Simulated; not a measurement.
Runs of the program on Li3Sb. Symmetry: Fm-3m, No. 225, cubic system. The conventional cell has a = 6.545 Å, b = 6.545 Å, c = 6.545 Å, α = 90.00°, β = 90.00°, γ = 90.00°. Around Sb (site symmetry m-3m) lie 8 Li at 2.83 Å. Li (site symmetry -43m) is surrounded by 4 Sb at 2.83 Å and 4 Li at 2.83 Å. Li (site symmetry m-3m) is surrounded by 8 Li at 2.83 Å. The cell comes from a database or a generator and needn't be the stable form of this composition.

| level | gap on the mesh (eV) | pressure (GPa) |
| --- | --- | --- |
| PBE | (a) | 0.1 |
| PBEsol | (c) | -0.8 |
| LDA | 0.83 | (b) |
| r2SCAN | 1.20 | 0.0 |

Alike in all rows: task band structure; potentials or basis all-electron LAPW, scalar-relativistic; no spin polarisation; cell as given; k mesh 7 × 7 × 7; cutoff (eV) 138; smearing fermi-dirac 0.05 eV; basis error allowed 0.002 eV/atom.

Fill in the values left out.

(a) 0.81; (b) -2.4; (c) 0.80.

Caveats: spin-orbit coupling is left out, which moves the levels of the heavy elements; the mesh misses the band edges, which the band path finds closer together.

A k mesh can miss the band edges, and the runs leave out spin-orbit coupling on Sb.

Wall time of the runs with 4 atoms in the input: LDA band structure, 3.9 s; PBE band structure, 3.9 s; PBEsol band structure, 4.4 s; r2SCAN band structure, 4.9 s. They ran on 2 threads of Arm Neoverse V1. The times give a sense of scale, and aren't a controlled comparison. The hosts were shared with other jobs. The program was a development build.
